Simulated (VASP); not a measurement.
# CaF2 (Fluorite) (Fm-3m) in VASP: single point with LDA

Aim: the single point of CaF2 (Fluorite) with LDA.

All numbers are computed with VASP 6.6.1; they aren't measurements. Logs are shortened: lines on timing, memory, paths and dates and some standing lists are left out, and cuts for length are marked.

## (1) The structure

The structure is cubic, space group Fm-3m (No. 225). Conventional cell: a = 5.413 Å, b = 5.413 Å, c = 5.413 Å, α = 90.00°, β = 90.00°, γ = 90.00°. Around Ca (site symmetry m-3m) lie 8 F at 2.34 Å. Around F (site symmetry -43m) lie 4 Ca at 2.34 Å.

## (2) Single point, LDA

Contents of INCAR:

```
  PREC = Accurate
  ENCUT = 520
  EDIFF = 1E-7
  ISMEAR = 0
  SIGMA = 0.01
  LREAL = F
  LASPH = T
  NELM = 80
  ALGO = Normal
  ISIF = 2
  LWAVE = F
  LCHARG = T
  GGA = CA
  LELF = T
  LVHAR = T
  NBANDS = 19
```

Contents of KPOINTS:

```
Automatic mesh
0
Gamma
  8 8 8
```

Contents of POSCAR:

```
CaF2
1.0
    0.0000000000      2.7066525611      2.7066525611
    2.7066525611      0.0000000000      2.7066525611
    2.7066525611      2.7066525611      0.0000000000
Ca F
1 2
Direct
    0.0000000000      0.0000000000      0.0000000000
    0.2500000000      0.2500000000      0.2500000000
    0.7500000000      0.7500000000      0.7500000000
```

Potentials or basis: VASP PAW LDA potentials, release 64 (Ca_sv, F).

Started as:

```
> cat potpaw_LDA.64/Ca_sv/POTCAR potpaw_LDA.64/F/POTCAR > POTCAR
> mpirun -np 1 vasp_std > vasp.out
```

OUTCAR:

```text
PREC = Accurate
   ENCUT = 520
   EDIFF = 1E-7
   ISMEAR = 0
   LREAL = F
   LASPH = T
   NELM = 80
   ISIF = 2
   GGA = CA

 ion  position               nearest neighbor table
   1  0.000  0.000  0.000-   3 2.34   3 2.34   2 2.34   2 2.34   3 2.34   2 2.34   3 2.34   2 2.34

   2  0.250  0.250  0.250-   1 2.34   1 2.34   1 2.34   1 2.34
   3  0.750  0.750  0.750-   1 2.34   1 2.34   1 2.34   1 2.34

  LATTYP: Found a face centered cubic cell.
 ALAT       =     5.4133051222

  Lattice vectors:

 A1 = (   0.0000000000,   2.7066525611,   2.7066525611)
 A2 = (   2.7066525611,   0.0000000000,   2.7066525611)
 A3 = (   2.7066525611,   2.7066525611,   0.0000000000)

Analysis of symmetry for initial positions (statically):
=====================================================================
 Subroutine PRICEL returns:
 Original cell was already a primitive cell.

 Routine SETGRP: Setting up the symmetry group for a
 face centered cubic supercell.

 Subroutine GETGRP returns: Found 48 space group operations
 (whereof 48 operations were pure point group operations)
 out of a pool of 48 trial point group operations.

The static configuration has the point symmetry O_h .

Analysis of symmetry for dynamics (positions and initial velocities):
=====================================================================
 Subroutine PRICEL returns:
 Original cell was already a primitive cell.

 Routine SETGRP: Setting up the symmetry group for a
 face centered cubic supercell.

 Subroutine GETGRP returns: Found 48 space group operations
 (whereof 48 operations were pure point group operations)
 out of a pool of 48 trial point group operations.

The dynamic configuration has the point symmetry O_h .

 Subroutine INISYM returns: Found 48 space group operations
 (whereof 48 operations are pure point group operations),
 and found     1 'primitive' translations

----------------------------------------------------------------------------------------

                                     Primitive cell

  volume of cell :      39.6577

  direct lattice vectors                    reciprocal lattice vectors
     0.000000000  2.706652561  2.706652561    -0.184730027  0.184730027  0.184730027
     2.706652561  0.000000000  2.706652561     0.184730027 -0.184730027  0.184730027
     2.706652561  2.706652561  0.000000000     0.184730027  0.184730027 -0.184730027

  length of vectors
     3.827784761  3.827784761  3.827784761     0.319961792  0.319961792  0.319961792

  position of ions in fractional coordinates (direct lattice)
     0.000000000  0.000000000  0.000000000
     0.250000000  0.250000000  0.250000000
     0.750000000  0.750000000  0.750000000

  ion indices of the primitive-cell ions
   primitive index   ion index
                 1           1
                 2           2
                 3           3

----------------------------------------------------------------------------------------

 KPOINTS: Automatic mesh

Automatic generation of k-mesh.
 Grid dimensions read from file:
 generate k-points for:    8    8    8

 Generating k-lattice:

  Cartesian coordinates                     Fractional coordinates (reciprocal lattice)
    -0.023091253  0.023091253  0.023091253     0.125000000  0.000000000  0.000000000
     0.023091253 -0.023091253  0.023091253     0.000000000  0.125000000  0.000000000
     0.023091253  0.023091253 -0.023091253     0.000000000  0.000000000  0.125000000

  Length of vectors
     0.039995224  0.039995224  0.039995224

  Shift w.r.t. Gamma in fractional coordinates (k-lattice)
     0.000000000  0.000000000  0.000000000

 Subroutine IBZKPT returns following result:
 ===========================================

 Found     29 irreducible k-points:

 Following reciprocal coordinates:
            Coordinates               Weight
  0.000000  0.000000  0.000000      1.000000
  0.125000  0.000000  0.000000      8.000000
  0.250000  0.000000  0.000000      8.000000
  0.375000  0.000000  0.000000      8.000000
  0.500000  0.000000  0.000000      4.000000
  0.125000  0.125000  0.000000      6.000000
[... 16 lines left out ...]
  0.500000  0.250000  0.125000     48.000000
 -0.375000  0.250000  0.125000     24.000000
 [... further k-points ...]
   k-points           NKPTS =     29   k-points in BZ     NKDIM =     29   number of bands    NBANDS=     19
   number of dos      NEDOS =    301   number of ions     NIONS =      3
   total plane-waves  NPLWV =  21952
   dimension x,y,z NGX =    28 NGY =   28 NGZ =   28
   dimension x,y,z NGXF=    56 NGYF=   56 NGZF=   56
   ions per type =               1   2
   NGX,Y,Z   is equivalent  to a cutoff of  12.16, 12.16, 12.16 a.u.
   NGXF,Y,Z  is equivalent  to a cutoff of  24.32, 24.32, 24.32 a.u.
 SYSTEM =  unknown system
   PREC   = accura    normal or accurate (medium, high low for compatibility)
   ISTART =      0    job   : 0-new  1-cont  2-samecut
   ICHARG =      2    charge: 1-file 2-atom 10-const
   ISPIN  =      1    spin polarized calculation?
   LNONCOLLINEAR =      F non collinear calculations
   LSORBIT =      F    spin-orbit coupling
   LASPH  =      T    aspherical Exc in radial PAW
   ENCUT  =  520.0 eV  38.22 Ry    6.18 a.u.   7.12  7.12  7.12*2*pi/ulx,y,z
   NELM   =     80;   NELMIN=  2; NELMDL= -5     # of ELM steps
   EDIFF  = 0.1E-06   stopping-criterion for ELM
   LREAL  =      F    real-space projection
   EDIFFG = 0.1E-05   stopping-criterion for IOM
   NSW    =      0    number of steps for IOM
   IBRION =     -1    ionic relax: 0-MD 1-quasi-New 2-CG
   NFREE  =      0    steps in history (QN), initial steepest desc. (CG)
   ISIF   =      2    stress and relaxation
   ISYM   =      2    0-nonsym 1-usesym 2-fastsym
   POTIM  = 0.5000    time-step for ionic-motion
   TEBEG  =    0.0;   TEEND  =   0.0 temperature during run
   PSTRESS=    0.0 pullay stress
   NELECT =      24.0000    total number of electrons
   NUPDOWN=      -1.0000    fix difference up-down
   EMIN   =  10.00;   EMAX   =-10.00  energy-range for DOS
   EFERMI =   0.00;   METHOD = LEGACY
   ISMEAR =     0;   SIGMA  =   0.01  broadening in eV -4-tet -1-fermi 0-gaus
   EFERMI_NEDOS =   21; number of points for ismear=-14 and -15
   IALGO  =     38    algorithm
   IMIX   =      4    mixing-type and parameters
     AMIX     =   0.40;   BMIX     =  1.00
     AMIX_MAG =   1.60;   BMIX_MAG =  1.00
  volume/ion in A,a.u.               =      13.22        89.21
  Fermi-wavevector in a.u.,A,eV,Ry     =   1.384744  2.616786 26.089377  1.917515
  Thomas-Fermi vector in A             =   2.509219
   LORBIT       =      0    0 simple, 1 ext, 2 COOP (PROOUT), +10 PAW based schemes
   GGA     = CA    functional components
   LHFCALC =     F    Hartree Fock is set to
   AEXX    =    0.0000 exact exchange contribution
   IVDW    =     0    specifies the selected vdW correction
   LEPSILON=     F    determine dielectric tensor
   LRPA    =     F    only Hartree local field effects (RPA)
 non-spin polarized calculation
 Gauss-broadening in eV      SIGMA  =   0.01
  energy-cutoff  :      520.00
  volume of cell :       39.66
 maximum number of plane-waves:      1090
   NGX = 15   NGY = 15   NGZ = 15

 number of electron      23.9999970 magnetization

 Free energy of the ion-electron system (eV)
  ---------------------------------------------------
  ext. energy  EPLUGINS =         0.00000000
  ---------------------------------------------------
  free energy    TOTEN  =       -18.98947556 eV

  energy without entropy =      -18.98947556  energy(sigma->0) =      -18.98947556

 E-fermi :  -1.1191     XC(G=0): -10.5072

 val. band max:       -1.2100693213   @ k =   0.5000   0.5000   0.0000
 cond. band min:       5.8504028518   @ k =   0.0000   0.0000   0.0000
 fundamental gap:      7.0604721731
 Fermi energy:        -1.1190659129

 k-point     1 :       0.0000    0.0000    0.0000
  band No.  band energies     occupation
      1     -36.5200      2.00000
      2     -20.8080      2.00000
      3     -19.9462      2.00000
      4     -17.7610      2.00000
      5     -17.7610      2.00000
      6     -17.7610      2.00000
[... 11 lines left out ...]
     18      10.1957      0.00000
     19      15.4956      0.00000

 k-point     2 :       0.1250    0.0000    0.0000
  band No.  band energies     occupation
      1     -36.5137      2.00000
      2     -20.8571      2.00000
      3     -19.9912      2.00000
      4     -17.7686      2.00000
      5     -17.7686      2.00000
      6     -17.6808      2.00000
[... 11 lines left out ...]
     18      10.1514      0.00000
     19      14.7904      0.00000

 k-point     3 :       0.2500    0.0000    0.0000
  band No.  band energies     occupation
      1     -36.4984      2.00000
      2     -20.9419      2.00000
      3     -20.1382      2.00000
      4     -17.7868      2.00000
      5     -17.7868      2.00000
      6     -17.4784      2.00000
[... 11 lines left out ...]
     18      10.0448      0.00000
     19      13.5399      0.00000

 k-point     4 :       0.3750    0.0000    0.0000
  band No.  band energies     occupation
      1     -36.4831      2.00000
      2     -20.9803      2.00000
      3     -20.3307      2.00000
      4     -17.8048      2.00000
      5     -17.8048      2.00000
      6     -17.2695      2.00000
[... 11 lines left out ...]
     18       9.9388      0.00000
     19      12.6759      0.00000

 k-point     5 :       0.5000    0.0000    0.0000
  band No.  band energies     occupation
      1     -36.4767      2.00000
      2     -20.9787      2.00000
      3     -20.4269      2.00000
      4     -17.8122      2.00000
      5     -17.8122      2.00000
      6     -17.1822      2.00000
[... 11 lines left out ...]
     18       9.8952      0.00000
     19      12.5080      0.00000

 k-point     6 :       0.1250    0.1250    0.0000
  band No.  band energies     occupation
      1     -36.5116      2.00000
      2     -20.8771      2.00000
      3     -19.9982      2.00000
      4     -17.7800      2.00000
      5     -17.7800      2.00000
      6     -17.6402      2.00000
[... 11 lines left out ...]
     18      10.1227      0.00000
     19      15.1748      0.00000

 k-point     7 :       0.2500    0.1250    0.0000
  band No.  band energies     occupation
      1     -36.4993      2.00000
      2     -20.9524      2.00000
      3     -20.1049      2.00000
      4     -17.8009      2.00000
      5     -17.7742      2.00000
      6     -17.4959      2.00000
[... 11 lines left out ...]
     18      10.0709      0.00000
     19      14.2414      0.00000

 k-point     8 :       0.3750    0.1250    0.0000
  band No.  band energies     occupation
      1     -36.4840      2.00000
      2     -20.9884      2.00000
      3     -20.3084      2.00000
      4     -17.8189      2.00000
      5     -17.7430      2.00000
      6     -17.3283      2.00000
[... 256 lines left out ...]
 k-point    20 :      -0.3750    0.3750    0.0000
  band No.  band energies     occupation
      1     -36.4636      2.00000
      2     -21.0000      2.00000
      3     -20.5905      2.00000
      4     -17.8643      2.00000
      5     -17.6247      2.00000
      6     -17.1747      2.00000
[... 11 lines left out ...]
     18      12.7935      0.00000
     19      13.4011      0.00000

 k-point    21 :       0.5000    0.5000    0.0000
  band No.  band energies     occupation
      1     -36.4625      2.00000
      2     -21.2074      2.00000
      3     -20.2914      2.00000
      4     -17.8894      2.00000
      5     -17.8894      2.00000
      6     -16.9820      2.00000
[... 11 lines left out ...]
     18      12.0061      0.00000
     19      13.5872      0.00000

 k-point    22 :       0.3750    0.2500    0.1250
  band No.  band energies     occupation
      1     -36.4870      2.00000
      2     -20.9990      2.00000
      3     -20.2452      2.00000
      4     -17.8137      2.00000
      5     -17.7370      2.00000
      6     -17.3814      2.00000
[... 11 lines left out ...]
     18      10.1305      0.00000
     19      14.0868      0.00000

 k-point    23 :       0.5000    0.2500    0.1250
  band No.  band energies     occupation
      1     -36.4747      2.00000
      2     -20.9697      2.00000
      3     -20.4786      2.00000
      4     -17.8341      2.00000
      5     -17.6299      2.00000
      6     -17.3070      2.00000
[... 11 lines left out ...]
     18      10.6836      0.00000
     19      13.4607      0.00000

 k-point    24 :      -0.3750    0.2500    0.1250
  band No.  band energies     occupation
      1     -36.4696      2.00000
      2     -20.9001      2.00000
      3     -20.6349      2.00000
      4     -17.8432      2.00000
      5     -17.5763      2.00000
      6     -17.2813      2.00000
[... 11 lines left out ...]
     18      11.2163      0.00000
     19      12.9813      0.00000

 [... further k-points ...]
[... 5 lines left out ...]
  --------------------------------------------------------------------------------------
  -------------------------------------------------------------------------------------
  Total       -0.9792254     -0.9792254     -0.9792254      0.0000000     -0.0000000      0.0000000
  in kB      -39.5608619    -39.5608619    -39.5608619      0.0000000     -0.0000000      0.0000000
  external PRESSURE =     -39.5608619 kB  Pullay stress =       0.0000000 kB

 VOLUME and BASIS-vectors are now :
 -----------------------------------------------------------------------------
  energy-cutoff  :      520.00
  volume of cell :       39.66
      direct lattice vectors                 reciprocal lattice vectors
     0.000000000  2.706652561  2.706652561    -0.184730027  0.184730027  0.184730027
     2.706652561  0.000000000  2.706652561     0.184730027 -0.184730027  0.184730027
     2.706652561  2.706652561  0.000000000     0.184730027  0.184730027 -0.184730027

 POSITION                                       TOTAL-FORCE (eV/Angst)
 -----------------------------------------------------------------------------------
      0.00000      0.00000      0.00000         0.000000      0.000000     -0.000000
      1.35333      1.35333      1.35333        -0.000000     -0.000000     -0.000000
      4.05998      4.05998      4.05998         0.000000      0.000000      0.000000
 -----------------------------------------------------------------------------------
    total drift:                                0.000000      0.000000      0.000000

  FREE ENERGIE OF THE ION-ELECTRON SYSTEM (eV)
  ---------------------------------------------------
  free  energy   TOTEN  =       -18.9894755584 eV

  energy  without entropy=      -18.9894755584  energy(sigma->0) =      -18.98947556
```

Wall time 36 s (1 thread of AMD EPYC 7R43 (Zen 3), shared host); peak memory 0.11 GiB.

Results:

```
Free energy            : -18.9895 eV
Pressure               : -4.0 GPa
Band gap on the k mesh : 7.06 eV, indirect (least direct gap 7.33 eV)
```

A k mesh can miss the band edges. A hybrid or GW would open this gap; LDA tends to underestimate it.
